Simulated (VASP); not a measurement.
# MoS2 (R-3m) in VASP: a series of runs, part 3 of 3

VASP 6.6.1. The steps go on from the part before.

### Step 6. Relaxation of cell and atoms, PBE

This run uses another cell than the first one, of 21.08 Å³/atom, 1.071 times its volume.

The input, INCAR:

```
SYSTEM = TiS2
ALGO     = Normal         ! electronic algorithm
EDIFF    = 1E-7           ! SCF threshold, eV
EDIFFG   = -0.005         ! ionic threshold
ENCUT    = 520            ! plane-wave cutoff, eV
GGA      = PE             ! functional
IBRION   = 2              ! ionic algorithm
ISIF     = 3              ! what is computed and relaxed
ISMEAR   = 0              ! smearing method
LASPH    = .True.         ! aspherical terms in the spheres
LCHARG   = .False.        ! write CHGCAR
LREAL    = .False.        ! projectors in reciprocal space
LWAVE    = .False.        ! write WAVECAR
NELM     = 120            ! most SCF steps
NSW      = 60             ! ionic steps
POTIM    = 0.3            ! step
PREC     = Accurate       ! precision mode
SIGMA    = 0.1            ! smearing width, eV
```

The input, KPOINTS:

```
k-points
0
Gamma
  9 9 5
  0 0 0
```

The input, POSCAR:

```
TiS2                                    
1.0
    3.4079506168     -0.0000000000     -0.0000000000
   -1.7039753084      2.9513718113      0.0000000000
   -0.0000000000      0.0000000000      6.2869601779
  Ti              S             
     1     2
Direct
     0.0000000000000000    0.0000000000000000    0.0000000000000000
     0.3333333300000021    0.6666666699999979    0.2264286147993813
     0.6666666699999979    0.3333333300000021    0.7735713852006185
```

Potentials or basis: VASP PAW PBE potentials, release 64 (Ti_sv, S).

Launch:

```
$ cat potpaw_PBE.64/Ti_sv/POTCAR potpaw_PBE.64/S/POTCAR > POTCAR
$ mpirun -np 1 vasp_std > vasp.out
```

OUTCAR:

```text
SYSTEM = TiS2
   EDIFF = 1E-7
   EDIFFG = -0.005
   ENCUT = 520
   GGA = PE
   IBRION = 2
   ISIF = 3
   ISMEAR = 0
   LASPH = .True.
   LREAL = .False.
   NELM = 120
   NSW = 60
   POTIM = 0.3
   PREC = Accurate

 ion  position               nearest neighbor table
   1  0.000  0.000  0.000-   2 2.43   3 2.43   3 2.43   2 2.43   3 2.43   2 2.43
   2  0.333  0.667  0.226-   1 2.43   1 2.43   1 2.43
   3  0.667  0.333  0.774-   1 2.43   1 2.43   1 2.43

  LATTYP: Found a hexagonal cell.
 ALAT       =     3.4079506168
 C/A-ratio  =     1.8447920421

  Lattice vectors:

 A1 = (   3.4079506168,   0.0000000000,   0.0000000000)
 A2 = (  -1.7039753084,   2.9513718113,   0.0000000000)
 A3 = (   0.0000000000,   0.0000000000,   6.2869601779)

Analysis of symmetry for initial positions (statically):
=====================================================================
 Subroutine PRICEL returns:
 Original cell was already a primitive cell.

 Routine SETGRP: Setting up the symmetry group for a
 hexagonal supercell.

 Subroutine GETGRP returns: Found 12 space group operations
 (whereof 12 operations were pure point group operations)
 out of a pool of 24 trial point group operations.

The static configuration has the point symmetry D_3d.

Analysis of symmetry for dynamics (positions and initial velocities):
[... 276 lines left out ...]

 number of electron      23.9999999 magnetization

------------------------ aborting loop because EDIFF is reached ----------------------------------------
[... 69 lines left out ...]
--------------------------------------- Ionic step       25  -------------------------------------------

 number of electron      23.9999999 magnetization

 Free energy of the ion-electron system (eV)
  ---------------------------------------------------
  ext. energy  EPLUGINS =         0.00000000
  ---------------------------------------------------
  free energy    TOTEN  =       -19.96279539 eV

  energy without entropy =      -19.95908471  energy(sigma->0) =      -19.96094005

 E-fermi :   4.1734     XC(G=0):  -9.3171

 val. band max:        4.1703696328   @ k =   0.0000   0.0000   0.4000
 cond. band min:       4.1792774843   @ k =   0.0000   0.4444   0.4000
 fundamental gap:      0.0089078515
 Fermi energy:         4.1734299303

 k-point     1 :       0.0000    0.0000    0.0000
  band No.  band energies     occupation
      1     -53.5355      2.00000
      2     -29.7581      2.00000
      3     -29.7104      2.00000
      4     -29.7104      2.00000
      5      -9.4074      2.00000
      6      -8.0857      2.00000
[... 433 lines left out ...]
      3     -29.7422      2.00000
      4     -29.7333      2.00000
      5      -8.5228      2.00000
      6      -7.8744      2.00000
[... 8 lines left out ...]
     15       6.0121      0.00000
     16       6.9820      0.00000

 [... further k-points ...]

------------------------ aborting loop because EDIFF is reached ----------------------------------------

  FORCE on cell =-STRESS in cart. coord.  units (eV):
  Direction    XX          YY          ZZ          XY          YZ          ZX
  --------------------------------------------------------------------------------------
  -------------------------------------------------------------------------------------
  Total        0.0100733      0.0100733      0.0015990      0.0000000      0.0000000      0.0000000
  in kB        0.2495563      0.2495563      0.0396140      0.0000000      0.0000000      0.0000000
  external PRESSURE =       0.1795755 kB  Pullay stress =       0.0000000 kB
[... 18 lines left out ...]
  FREE ENERGIE OF THE ION-ELECTRON SYSTEM (eV)
  ---------------------------------------------------
  free  energy   TOTEN  =       -19.9627953898 eV

  energy  without entropy=      -19.9590847123  energy(sigma->0) =      -19.96094005

 reached required accuracy - stopping structural energy minimisation
```

CONTCAR:

```text
TiS2
   1.00000000000000
     3.4091402493514402    0.0000000000000001   -0.0000000000000000
    -1.7045701246757201    2.9524020633129364   -0.0000000000000000
    -0.0000000000000000   -0.0000000000000000    6.4253183631307760
  Ti              S
     1     2
Direct
     0.0000000000000000    1.0000000000000000    0.0000000000000000
     0.3333333300000021    0.6666666699999979    0.2215178964703766
     0.6666666699999979    0.3333333300000021    0.7784821035296232

  0.00000000E+00  0.00000000E+00  0.00000000E+00
  0.00000000E+00  0.00000000E+00  0.00000000E+00
  0.00000000E+00  0.00000000E+00  0.00000000E+00
```

Run time: 4.8 min. Hardware: 1 thread of Intel Xeon 6975P-C (Granite Rapids), shared host; peak memory 0.22 GiB.

Results:

- Free energy: -19.9628 eV
- Relaxed volume: 21.56 Å³/atom
- Relaxed cell: a = 3.409 Å, b = 3.409 Å, c = 6.425 Å, α = 90.00°, β = 90.00°, γ = 120.00°
- Space group after relaxing (to 0.05 Å): P-3m1 (No. 164)
- Energy gained by relaxing: 0.3 meV/atom
- Ionic steps: 25
- Pressure after relaxing: 0.0 GPa
- Largest force after relaxing: 0.004 eV/Å
- Band gap on the k mesh: none (metal or under the smearing width)

Forces on the atoms (eV/Å):
```
Ti   0.000  0.000  0.000
S    0.000  0.000 -0.004
S    0.000  0.000  0.004
```

The path:
| step | energy change (eV) | largest force (eV/Å) | pressure (GPa) | volume (Å³) |
| --- | --- | --- | --- | --- |
| 1 | 0.0000 | 0.0059 | 0.09 | 63.24 |
| 2 | 0.0000 | 0.0163 | 0.03 | 63.30 |
| 3 | 0.0000 | 0.0258 | -0.04 | 63.36 |
| 4 | 0.0000 | 0.0229 | -0.04 | 63.34 |
| 5 | 0.0000 | 0.0228 | -0.03 | 63.37 |
| 6 | -0.0001 | 0.0218 | -0.06 | 63.46 |
| 7 | -0.0002 | 0.0201 | -0.12 | 63.63 |
| 8 | -0.0002 | 0.0125 | -0.07 | 63.62 |
| 9 | -0.0003 | 0.0012 | 0.02 | 63.62 |
| 10 | -0.0002 | 0.0290 | 0.20 | 63.60 |
| 11 | -0.0003 | 0.0110 | 0.08 | 63.61 |
| 12 | -0.0003 | 0.0103 | 0.09 | 63.64 |
| 13 | -0.0004 | 0.0096 | 0.13 | 63.74 |
| 14 | -0.0005 | 0.0082 | 0.19 | 63.92 |
| 15 | -0.0005 | 0.0068 | 0.09 | 64.04 |
| 16 | -0.0006 | 0.0222 | -0.01 | 64.16 |
| 17 | -0.0006 | 0.0206 | 0.00 | 64.20 |
| 18 | -0.0006 | 0.0150 | -0.03 | 64.32 |
| 19 | -0.0007 | 0.0042 | -0.06 | 64.55 |
| 20 | -0.0007 | 0.0122 | 0.03 | 64.57 |
| 21 | -0.0007 | 0.0104 | 0.02 | 64.57 |
| 22 | -0.0007 | 0.0040 | 0.01 | 64.60 |
| 23 | -0.0007 | 0.0063 | 0.00 | 64.66 |
| 24 | -0.0007 | 0.0054 | 0.00 | 64.66 |
| 25 | -0.0008 | 0.0035 | 0.02 | 64.67 |

Final structure:
```
Ti S
1.0
     3.40914    0.00000    0.00000
    -1.70457    2.95240    0.00000
     0.00000    0.00000    6.42532
Ti S
1 2
Cartesian
  -1.7046 2.9524 0.0000
  0.0000 1.9683 1.4233
  1.7046 0.9841 5.0020
```

Caveat: this functional lacks dispersion, which binds the layers, so the pressure and a relaxed spacing across them are unreliable. Zero-point motion and thermal expansion aren't in these numbers.
